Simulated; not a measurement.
An 8-atom cell of ZrS₃ (P2_1/m) from a materials database was put through the program (plane waves). The cell was relaxed beforehand with r2SCAN+rVV10.

The cell given to it:
```
CELL_PARAMETERS angstrom
5.15187 0.00000 0.00594
0.00000 3.63789 0.00000
-1.17122 0.00000 8.93292
ATOMIC_POSITIONS crystal
Zr 0.28473 0.75000 0.65460
Zr 0.71527 0.25000 0.34540
S 0.87367 0.75000 0.16840
S 0.12633 0.25000 0.83160
S 0.23743 0.25000 0.44551
S 0.76257 0.75000 0.55449
S 0.52720 0.25000 0.82840
S 0.47280 0.75000 0.17160
```

Abridged output:
```
scf.n_extra_bands = 6 over 30 filled bands (N_el = 60.0): the run solves 36 bands
Functional definition: SPW92
Crystal: 8 atoms, lattice volume = 167.445 Å³
Basis set: ecut = 420 eV, 3281 PW (Γ)
Bands: 36, of which v1, the nominal top of the filled ones, is band 30 counted from 1 (29 counted from 0)
Symmetry: 4 space group operations
Space group: P21/m (ITA 11)
k-points: 70 of 192
Free energy (F): -13382.447045 eV
Fermi energy:    7.171746 eV
--- Per-component energies (eV) ---
  E_band       = -313.181660
  E_kinetic    = 1310.122324
  E_local      = -2986.824781
  E_nonlocal   = 342.246333
  E_hartree    = 1064.872790
  E_xc         = -900.321418
  E_vxc        = -909.983056
  E_paw        = -9109.843861
  E_vpaw       = -198.491907
  E_ewald      = -3104.358474
  E_core_change = 1.659987
--- Forces (eV/Å), atoms counted from 1 ---
  atom   1  Zr      0.00104      0.00000      0.00364
  atom   2  Zr    -0.00104      0.00000    -0.00364
  atom   3  S     -0.00552      0.00000      0.26110
  atom   4  S       0.00552      0.00000    -0.26110
  atom   5  S       0.00320      0.00000      0.08296
  atom   6  S     -0.00320      0.00000    -0.08296
  atom   7  S     -0.00862      0.00000    -0.22446
  atom   8  S       0.00862      0.00000      0.22446
--- Stress (GPa, compression-positive) ---
       -3.996174       0.000000       0.028173
        0.000000      -4.452383       0.000000
        0.028174       0.000000      -3.664620
  P = ⅓ Tr σ = -4.0377 GPa (-40.377 kbar)
--- Band table (eV; the first three rows and the last of 70) ---
  k-point 0: bands = […, 6.6786, 6.6936, 6.7173, 6.8167, 7.0648, 7.1097, 8.2149, 8.6444, 10.4860, 10.5572, …]
  k-point 1: bands = […, 6.5774, 6.6845, 6.8096, 6.8219, 7.0291, 7.0868, 8.1723, 8.6956, 10.4814, 10.5697, …]
  k-point 2: bands = […, 6.5638, 6.6922, 6.7998, 6.8370, 6.9937, 7.0732, 8.1487, 8.7289, 10.4739, 10.5820, …]
  k-point 69: bands = […, 5.2421, 5.2421, 5.6800, 5.6800, 6.1554, 6.1554, 8.9297, 8.9297, 10.3744, 10.3744, …]
```

bands.tsv, columns around the gap (it counts bands from 0):
```tsv
# k_distance	band_25	band_26	band_27	band_28	band_29	band_30	band_31	band_32	band_33
# fermi_ev = 7.171746
# [0, 0, 0] at k_distance = 0.000000
# [0, 0.5, 0] at k_distance = 0.863576
# [0, 0.5, 0.5] at k_distance = 1.215210
# [0, 0, 0.5] at k_distance = 2.078786
# [-0.5, 0, 0.5] at k_distance = 2.693709
# [-0.5, 0.5, 0.5] at k_distance = 3.557286
# [-0.5, 0.5, 0] at k_distance = 3.908920
# [-0.5, 0, 0] at k_distance = 4.772496
# [0.213542, 0, -0.044271] at k_distance = 5.646576
# levels_relative_to = fermi_ev
0.000	-0.478	-0.454	-0.355	-0.107	-0.062	1.043	1.473	3.314	3.385
0.864	-1.793	-1.563	-1.563	-0.805	-0.805	3.180	3.180	3.383	3.383
1.215	-1.804	-1.691	-1.691	-0.790	-0.790	3.206	3.206	3.397	3.397
2.079	-0.480	-0.372	-0.335	-0.178	-0.099	0.977	1.557	3.302	3.410
2.694	-1.581	-1.083	-0.457	-0.283	-0.251	1.328	1.449	1.588	1.758
3.557	-1.930	-1.492	-1.492	-1.016	-1.016	1.758	1.758	3.203	3.203
3.909	-1.864	-1.545	-1.545	-0.886	-0.886	1.745	1.745	3.118	3.118
4.772	-1.618	-0.577	-0.224	-0.149	-0.108	1.279	1.461	1.568	1.729
5.647	-0.945	-0.365	-0.335	-0.179	0.009	1.205	1.481	2.677	3.089
```
In order the rows are Γ, Z, D, B, A, E, C₂, Y₂, (0.214, 0, -0.044).

Q: Reconstruct the input.

A:
```yaml
crystal:
  # lattice and atoms as above
kpoints:
  mp_grid: { grid: [6, 8, 4] }
  band_path:
    path:
      - [0.0, 0.0, 0.0]
      - [0.0, 0.5, 0.0]
      - [0.0, 0.5, 0.5]
      - [0.0, 0.0, 0.5]
      - [-0.5, 0.0, 0.5]
      - [-0.5, 0.5, 0.5]
      - [-0.5, 0.5, 0.0]
      - [-0.5, 0.0, 0.0]
      - [0.213542, 0.0, -0.044271]
    npoints: 1
hamiltonian:
  xc: lda
scf:
  occupations: { method: fixed }
  n_extra_bands: 6
output:
  forces: true
  stress: true
  eigenvalues: true
```
A single point prints forces and stress when the output block asks for them. Not every key shows in the log; this is the file that was used.

Command: `dft run input.yaml --threads 2 --pin off --max-ram 29491MiB --backend cpu --events-out ev --progress --plain --runs-dir out`. It took 11 s on 2 threads of AMD EPYC 7R13 Processor (Zen 3), with other jobs on the host; peak host memory 0.72 GiB.

No spin polarisation and no zero-point or thermal motion.
